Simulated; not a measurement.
A plane-wave DFT run (scalar-relativistic PAW potentials unless the input names others): input and command.

```yaml
crystal:
  lattice:
    - [0.0, 2.66205036, 2.66205036]
    - [2.66205036, 0.0, 2.66205036]
    - [2.66205036, 2.66205036, 0.0]
  atoms:
    - { symbol: Al, position: [0.0, 0.0, 0.0] }
    - { symbol: P, position: [0.75, 0.75, 0.75] }
basis:
  ecutwfc: 420
kpoints:
  mp_grid: { grid: [8, 8, 8] }
hamiltonian:
  xc: scan0x
scf:
  occupations: { method: gaussian, width: 0.02 }
  max_iter: 100
output:
  forces: true
  eigenvalues: true
  stress: true
```

```bash
dft run input.yaml --threads 1 --pin off --max-ram 1331MiB --backend cpu --events-out ev --progress --plain --runs-dir out
```

Will this input run?

The program refuses it, because of an unknown functional (hamiltonian.xc: "pbe" → "scan0x"). With the sound run's settings it is accepted.

Abridged log:
```
Error: YAML parse error: error: line 14 column 7: hamiltonian.xc: unknown variant `scan0x`, expected one of `lda`, `lda-pw`, `pw92`, `pbe`, `pbesol`, `rpbe`, `revpbe`, `blyp`, `pbe0`, `revpbe0`, `b3lyp`, `b3lyp5`, `hse06`, `wpbeh`, `hiss`, `lc_wpbe`, `cam_b3lyp`, `hf`, `r2scan`, `r2scanh`, `r2scan0`, `r2scan50`
  --> <input>:14:7
   |
12 |   mp_grid: { grid: [8, 8, 8] }
13 | hamiltonian:
14 |   xc: scan0x
   |       ^ hamiltonian.xc: unknown variant `scan0x`, expected one of `lda`, `lda-pw`, `pw92`, `pbe`, `pbesol`, `rpbe`, `revpbe`, `blyp`, `pbe0`, `revpbe0`, `b3lyp`, `b3lyp5`, `hse06`, `wpbeh`, `hiss`, `lc_wpbe`, `cam_b3lyp`, `hf`, `r2scan`, `r2scanh`, `r2scan0`, `r2scan50`
15 | scf:
16 |   occupations: { method: gaussian, width: 0.02 }
   |
```